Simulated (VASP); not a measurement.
LaZn: single point with PBE

The system is LaZn.

```
CELL_PARAMETERS angstrom
3.75000 0.00000 0.00000
0.00000 3.75000 0.00000
0.00000 0.00000 3.75000
ATOMIC_POSITIONS crystal
La 0.50000 0.50000 0.50000
Zn 0.00000 0.00000 0.00000
```

```json
{
 "Program": "VASP 6.6.1",
 "Task": "single point",
 "Functional": "PBE",
 "Potentials or basis": "VASP PAW PBE potentials, release 64 (La, Zn)",
 "Cutoff": "520 eV",
 "k mesh": "9 × 9 × 9",
 "Occupations": "fermi-dirac, width 0.05 eV",
 "Spin": "no spin polarisation"
}
```

```
Pressure               : 0.7 GPa
Band gap on the k mesh : none (metal or under the smearing width)
```

Levels at points of the mesh, in eV from the Fermi level:
```tsv
k point	band 10	band 11	band 12	band 13	band 14	band 15
(0.00, 0.00, 0.00)	-6.03	-0.40	-0.40	1.75	1.75	1.75
```

It took 21 s on 1 thread of Intel(R) Xeon(R) Platinum 8559C (Emerald Rapids), with other jobs on the host, peak memory 0.19 GiB.

The run has no spin-orbit coupling, so splittings on La are missing.
